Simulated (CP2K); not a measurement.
FePt (Tetraferroplatinum) under changes of volume

One of the cells (13.796 Å³/atom); the others are scaled copies at fixed shape and fractional positions:

```xyz
2
Lattice="2.7235 0.0000 0.0000 0.0000 2.7235 0.0000 0.0000 0.0000 3.7200" Properties=species:S:1:pos:R:3 pbc="T T T"
Pt    1.3618    1.3618    1.8600
Fe    0.0000    0.0000    0.0000
```

```yaml
Program: CP2K 2026.2
Functional: PBEsol
Potentials_or_basis: GTH_POTENTIALS Pt GTH-PBE-q18; POTENTIAL_UZH Fe GTH-PBE-q16; TZVP-MOLOPT-SR-GTH, TZVP-MOLOPT-PBE-GTH basis
Density_cutoff: 6803 eV
k_mesh: 10 × 10 × 7
Occupations: fermi-dirac, width 0.05 eV
Spin: collinear spin, ferromagnetic start
Starting_moments: "[0.0, 3.0] μB"
```

| volume (Å³/atom) | energy over the lowest point (meV/atom) | pressure (GPa) | moment (μB per cell) |
| --- | --- | --- | --- |
| 12.969 | 17.62 | 10.9 | 3.26 |
| 13.245 | 4.58 | 5.2 | 3.30 |
| 13.521 | 0.00 | 0.2 | 3.35 |
| 13.796 | 3.68 | -4.3 | 3.39 |
| 14.072 | 14.67 | -8.2 | 3.43 |
| 14.348 | 32.00 | -11.6 | 3.47 |
| 14.624 | ? | ? | ? |

Question: What does the run at 14.624 Å³/atom give?

Answer: Energy over the lowest point 54.74 meV/atom; pressure -14.6 GPa; moment 3.52 μB per cell.

Worked out: A Birch-Murnaghan fit of order 3 (a polynomial in V^(-2/3)) to the other rows has its minimum at 13.53 Å³/atom with B0 = V·E''(V) = 227 GPa and B' = 3.8 at fixed shape and positions, which overstates the stiffness. It gives 55.47 meV/atom at 14.624 Å³/atom, against the run's 54.74, and -dE/dV = -15.2 GPa, against -14.6. A straight line through the other rows of the moment, of slope 0.153 μB per Å³/atom, extrapolates to 3.51 μB, against the run's 3.52.

Energies are extrapolated to zero smearing.

Caveats: the potentials were made for another functional, which shifts forces and pressure; the basis of atomic orbitals isn't converged, which shifts pressures, moduli and gaps.

Cost: 7 timed runs behind this (PBEsol single point; inputs of 2 atoms) took 2.9 to 7.3 min of wall time each (median 5.5 min), on one thread of Intel Xeon Platinum 8488C (Sapphire Rapids). Launch command: `OMP_NUM_THREADS=1 cp2k.psmp -i fept_eos.inp -o fept_eos.out`. The hosts were shared with other jobs, which can slow a run.
